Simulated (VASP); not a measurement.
Runs of VASP 6.6.1 on MgAl2C2. It takes space group P-3m1 (No. 164, trigonal). The conventional cell has a = 3.377 Å, b = 3.377 Å, c = 5.817 Å, α = 90.00°, β = 90.00°, γ = 120.00°. Around Al (site symmetry 3m) lie 4 C at 2.06 to 2.08 Å. Mg (site symmetry -3m) has 6 C at 2.49 Å as nearest neighbours. Around C (site symmetry 3m) lie 4 Al at 2.06 to 2.08 Å. 

```csv
task,level,potentials or basis,k mesh,cutoff (eV),further INCAR settings,mesh quality,gap on the mesh (eV),pressure (GPa),largest force (eV/Å)
single point,PBE,"VASP PAW PBE potentials, release 64 (Al, Mg, C)",3 × 3 × 3,520,ALGO = Normal; EDIFF = 1e-06,coarse,(b),2.6,3.08
band structure,TB-mBJ,"VASP PAW PBE potentials, release 64 (Al, Mg, C)",8 × 8 × 6,520,ALGO = Normal; EDIFF = 1e-06,not flagged,2.35,-,-
band structure,r2SCAN,"VASP PAW PBE potentials, release 64 (Al, Mg, C)",8 × 8 × 6,520,ALGO = Normal; EDIFF = 1e-06,not flagged,(c),-0.1,3.12
band structure,PBE,"VASP PAW PBE potentials, release 64 (Al, Mg, C)",8 × 8 × 6,520,ALGO = Normal; EDIFF = 1e-06,not flagged,1.60,-,-
band structure,LDA,"VASP PAW LDA potentials, release 64 (Al, Mg, C)",8 × 8 × 6,520,ALGO = Normal; EDIFF = 1e-06,not flagged,(a),-,-
band structure,PBE,"VASP PAW PBE potentials, release 64 (Al_GW, Mg_GW, C_GW)",8 × 8 × 6,450,ALGO = Normal; EDIFF = 1e-06,not flagged,1.60,-,-
dielectric tensor,PBE,"VASP PAW PBE potentials, release 64 (Al, Mg, C)",8 × 8 × 6,520,ALGO = Normal; EDIFF = 1e-08,not flagged,1.60,-,-
```

Alike in all rows: no spin polarisation; cell as given; smearing gaussian 0.02 eV.

Question: Fill in the values left out.

Answer: (a) 1.58; (b) 2.04; (c) 1.99.

Caveats: some runs use coarse meshes; the PAW data sets were made with another functional, which shifts forces and pressure a little (some runs); an odd mesh through Γ misses points on the zone boundary, where band edges often lie (some runs); forces of over 1 eV/Å show positions far from the minimum, so gaps and moduli don't describe the material at rest (some runs); the cutoff is under 1.25 times the usual one of these potentials, so pressure, stress and relaxed cells hold a basis-set (Pulay) error (some runs).

Cost: 7 timed runs behind this (inputs of 5 atoms) took 7 s to 4.5 min of wall time each (median 64 s), on one MPI rank of Intel Xeon Platinum 8488C (Sapphire Rapids). For example: PBE single point, 7 s; PBE band structure (2 runs), 33 to 64 s each; LDA band structure, 56 s; TB-mBJ band structure, 2.8 min; r2SCAN band structure, 3.8 min. Launch command: `mpirun -np 1 vasp_std > vasp.out`. Each time covers all that its run computed. The hosts were shared, so the times are rough.
